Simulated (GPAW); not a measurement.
# Ti2Ag (P1) in GPAW: single point with PBEsol

Aim: the single point of Ti2Ag with PBEsol.

All numbers are computed with GPAW 26.7.0; they aren't measurements. Logs are shortened: lines on timing, memory, paths and dates and some standing lists are left out, and cuts for length are marked. The log counts tension as positive stress, the text compression.

### 1 The cell of the first run

The typed cell holds 3 atoms: a = 6.268 Å, b = 6.268 Å, c = 6.268 Å, α = 152.82°, β = 152.82°, γ = 38.81°.

The cell comes from a database or a generator and needn't be the stable form of this composition.

### 2 Single point, PBEsol (atoms moved at random, drawn with an rms of 0.05 Å)

Contents of run.py:

```python
from ase import Atoms
from ase.dft.bandgap import bandgap
from ase.io import write
from ase.units import GPa
from ase.parallel import parprint
from gpaw import GPAW, PW, setup_paths

setup_paths.insert(0, '.')

atoms = Atoms(['Ag', 'Ti', 'Ti'],
              cell=[[-1.47266412, 1.47266412, 5.91195787],
                    [1.47266412, -1.47266412, 5.91195787],
                    [1.47266412, 1.47266412, -5.91195787]],
              scaled_positions=[[-0.007065, -0.015262, -0.02826],
                                [0.679315, 0.655971, -0.001916],
                                [0.331658, 0.319284, -0.00311]],
              pbc=True)

calc = GPAW(mode=PW(600),
            xc='PBEsol',
            kpts={'size': (13, 13, 13), 'gamma': True},
            occupations={'name': 'fermi-dirac', 'width': 0.05},
            nbands=38,
            convergence={'density': 1e-05, 'energy': 1e-05},
            maxiter=150,
            txt='gpaw.txt')
atoms.calc = calc
energy = atoms.get_potential_energy()
forces = atoms.get_forces()
stress = atoms.get_stress()
calc.write('gs.gpw')
write('result.traj', atoms)
parprint(f'Energy: {energy:.6f} eV')
parprint('Forces (eV/A):')
parprint(forces.round(4))
parprint('Stress (GPa):', (stress / GPa).round(3))
parprint('Fermi level:', round(calc.get_fermi_level(), 4), 'eV')
parprint(f'Gap: {bandgap(calc)[0]:.4f} eV, direct: {bandgap(calc, direct=True)[0]:.4f} eV')
```

Potentials or basis: PAW data sets generated in the run's folder for this functional, pw.

Command:

```
> gpaw-setup -f PBEsol Ag Ti
> OMP_NUM_THREADS=1 mpirun -n 4 gpaw python run.py
```

gpaw.txt:

```text
__  _  _
 | _ |_)|_||  |
 |__||  | ||/\| - 26.7.0

Input parameters:
  mode=PW(ecut=600.0),
  convergence={'density': 1e-05, 'energy': 1e-05},
  kpts=MonkhorstPack(size=(13, 13, 13), gamma=True),
  maxiter=150,
  nbands=38,
  occupations=Occupations(name='fermi-dirac', width=0.05),
  xc=XC(name='PBEsol')

Diagonalizing LCAO Hamiltonian
Converting LCAO to pw mode

       Ti

       Ti

       Ag

Atoms  # Å, Bohr magnetons
|   | symbol |         x |         y |        z |    initial magnetic moments |
|---|--------|-----------|-----------|----------|-----------------------------|
| 0 |     Ag | -0.053689 | -0.029546 | 0.035076 | ( 0.0000,  0.0000,  0.0000) |
| 1 |     Ti | -0.037199 |  0.031556 | 7.905482 | ( 0.0000,  0.0000,  0.0000) |
| 2 |     Ti | -0.022803 |  0.013643 | 3.866728 | ( 0.0000,  0.0000,  0.0000) |

Unit cell  # Å
| periodic |         x |         y |         z |  lengths |     angles |
|----------|-----------|-----------|-----------|----------|------------|
|      yes | -1.472664 |  1.472664 |  5.911958 | 6.268072 | 152.823013 |
|      yes |  1.472664 | -1.472664 |  5.911958 | 6.268072 | 152.823013 |
|      yes |  1.472664 |  1.472664 | -5.911958 | 6.268072 |  38.812632 |

Number of symmetries: 1
Symmetry operations  # r_c * U_cc + t_c -> r_c
|   | kind |            matrix            |
|---|------|------------------------------|
| 0 |  E   |  1, 0, 0,  0, 1, 0,  0, 0, 1 |

BZ-sampling:
  Number of BZ points: 2197
  Number of IBZ points: 1099

  Monkhorst-Pack size: [13, 13, 13]
  Monkhorst-Pack shift: [0, 0, 0]

K-points  # in reciprocal-cell coordinates
|      |                                coordinates |     weight |
|------|--------------------------------------------|------------|
|    0 | (  0.00000000,   0.00000000,   0.00000000) | 0.00045517 |
|    1 | (  0.00000000,   0.00000000,   0.07692308) | 0.00091033 |
|    2 | (  0.00000000,   0.00000000,   0.15384615) | 0.00091033 |
|    3 | (  0.00000000,   0.00000000,   0.23076923) | 0.00091033 |
|    4 | (  0.00000000,   0.00000000,   0.30769231) | 0.00091033 |
|    5 | (  0.00000000,   0.00000000,   0.38461538) | 0.00091033 |
|    6 | (  0.00000000,   0.00000000,   0.46153846) | 0.00091033 |
|    7 | (  0.00000000,   0.07692308,  -0.46153846) | 0.00091033 |
|    8 | (  0.00000000,   0.07692308,  -0.38461538) | 0.00091033 |
|    9 | (  0.00000000,   0.07692308,  -0.30769231) | 0.00091033 |
|  ... |                                            |            |
| 1098 | (  0.46153846,   0.46153846,   0.46153846) | 0.00091033 |

Plane wave coefficients: 1736
Cutoff: 600.0 eV

Spin-components: 1 (collinear spins)
Bands:           38
Projectors:      18
Spin-degeneracy: 2
Datatype:        complex128

Parallelization:
  kpt:    4
  domain: 1
  band:   1

Density:
  Valence electrons: 41.0
  Components: 1
  Grid points: [36 36 36]
  Charge: 0.0  # |e|

Potential:
  Grid points: [36 36 36]

species:
  Ag:
    name:    Silver
    Z:       47.0
    valence: 17
    core:    30
    charge:  0.0  # [|e|]
    compensation charges:
      type: gauss
      rc: 0.40  # [Å]
      lmax: 2
    cutoffs:
      filter: 2.35  # [Å]
      core: 2.19  # [Å]
    projectors
    | kind |    occ | energy [eV] | rcut [Å] |
    |------|--------|-------------|----------|
    |   5s |  1.000 |      -4.417 |    1.286 |
    |   4p |  6.000 |     -58.524 |    1.328 |
    |   5p |  0.000 |      -0.670 |    1.328 |
    |   4d | 10.000 |      -7.455 |    1.180 |
    |    s |        |      22.795 |    1.286 |
    |    d |        |      19.756 |    1.180 |

    Using partial waves for Ag as LCAO basis

  Ti:
    name:    Titanium
    Z:       22.0
    valence: 12
    core:    10
    charge:  0.0  # [|e|]
    compensation charges:
      type: gauss
      rc: 0.38  # [Å]
      lmax: 2
    cutoffs:
      filter: 2.23  # [Å]
      core: 1.02  # [Å]
    projectors
    | kind |    occ | energy [eV] | rcut [Å] |
    |------|--------|-------------|----------|
    |   3s |  2.000 |     -62.441 |    1.270 |
    |   4s |  2.000 |      -4.477 |    1.270 |
    |   3p |  6.000 |     -38.776 |    1.058 |
    |   4p |  0.000 |      -1.449 |    1.058 |
    |   3d |  2.000 |      -4.275 |    1.058 |
    |    d |        |      22.937 |    1.058 |

    Using partial waves for Ti as LCAO basis

Reference energy: -190924.462873  # eV

eigensolver:
  PPCG
  Converge bands: occupied
  niter=2

density mixing:
  MSR1-Mixer
  Pratt-step length: 0.05
  Maximum mixing coefficient: 0.75
  Old densities: 10
  SVD Regularization: 0.005
  Good broyden scale: 1.0
  Trust region scale: 1.0
  Backstep threshold: 4.0
  History deletion threshold: 6.0
  Fourier metric: weight=20.0, sigma=0.015

occupation numbers:
  Fermi-Dirac:
    width: 0.0500  # eV

poisson solver:
  ecut: 4800.0  # eV

xc functional:
  name: PBEsol with 2 nearest neighbor stencil

convergence criteria:
- Maximum integral of absolute [dens]ity change: 1e-05 electrons / valence electron
- Maximum [total energy] change in last 3 cyles: 1e-05 eV / valence electron
- Maximum integral of absolute [eigenst]ate change: 4e-08 eV^2 / valence electron
maximum number of iterations: 150

SCF iterations
|iter     | |      energy | eigst |  dens |
|---------|-|-------------|-------|-------|
|iter:   1| |  -21.168884 | +0.02 |       |
|iter:   2| |  -19.536135 | -2.14 | -1.10 |
|iter:   3| |  -18.360372 | -1.85 | -1.21 |
|iter:   4| |  -18.044427 | -1.95 | -1.44 |
|iter:   5| |  -18.099299 | -3.20 | -1.91 |
|iter:   6| |  -18.027267 | -3.56 | -1.73 |
|iter:   7| |  -18.023535 | -3.50 | -2.15 |
|iter:   8| |  -18.023573 | -4.18 | -2.57 |
|iter:   9| |  -18.023466c| -5.34 | -3.14 |
|iter:  10| |  -18.023487c| -6.53 | -3.77 |
|iter:  11| |  -18.023493c| -7.03 | -4.14 |
|iter:  12| |  -18.023494c| -8.17c| -4.80 |
|iter:  13| |  -18.023494c| -8.78c| -5.45c|

Converged in 13 steps
Energy contributions relative to reference atoms: (reference = -190924.462873)

Energy contributions:
  Kinetic:           1.903684
  Coulomb:          -4.456557
  Zero:              0.311405
  External:          0.000000
  Xc:              -15.773699
  Entropy:          -0.016655
  Spinorbit:         0.000000
  ----------------------------
  Free energy:     -18.031822
  Extrapolated:    -18.023494

dipole moment: (13.419990, 14.024633, -19.122613)  # |e|*Ang

Fermi level: 8.590
Eigenvalues  # (at kpt = [0.000, 0.000, 0.000])
| band index |      eig [eV] | occ [0-2] |
|------------|---------------|-----------|
|          0 |       -48.177 |     2.000 |
|        ... |               |           |
|         12 |         2.516 |     2.000 |
|         13 |         2.745 |     2.000 |
|         14 |         4.019 |     2.000 |
|         15 |         4.021 |     2.000 |
|         16 |         4.551 |     2.000 |
|         17 |         5.422 |     2.000 |
|         18 |         7.023 |     2.000 |
|         19 |         7.074 |     2.000 |
|         20 |         8.882 |     0.006 |
|         21 |         9.384 |     0.000 |
|         22 |         9.785 |     0.000 |
|         23 |         9.790 |     0.000 |
|         24 |        10.815 |     0.000 |
|         25 |        10.853 |     0.000 |
|         26 |        11.059 |     0.000 |
|         27 |        11.063 |     0.000 |
|        ... |               |           |
|         37 |        26.167 |     0.000 |

No gap
No difference between direct/indirect transitions

Forces  # eV/Ang
|        x |        y |        z |
|----------|----------|----------|
|  0.07028 |  0.16709 | -0.26925 |  # Ag   0
|  0.02479 | -0.17896 |  0.25374 |  # Ti   1
| -0.09507 |  0.01186 |  0.01545 |  # Ti   2

Stress tensor  # eV/Ang^3
|         x |         y |         z |
|-----------|-----------|-----------|
|  0.022997 | -0.000043 |  0.001158 |
| -0.000043 |  0.023163 | -0.000041 |
|  0.001158 | -0.000041 |  0.021811 |

# Writing to gs.gpw (mode='')
```

Wall time 15 min (4 MPI ranks of Arm Neoverse V2, shared host); peak memory 0.63 GiB.

What came out:

```yaml
Free_energy: -18.0318 eV
Pressure: -3.6 GPa
Largest_force: 0.325 eV/Å
Band_gap_on_the_k_mesh: none (metal or under the smearing width)
```

Forces on the atoms (eV/Å):
```
Ag   0.070  0.167 -0.269
Ti   0.025 -0.179  0.254
Ti  -0.095  0.012  0.015
```

Caveat: the program warned that so skewed a cell can give wrong results.
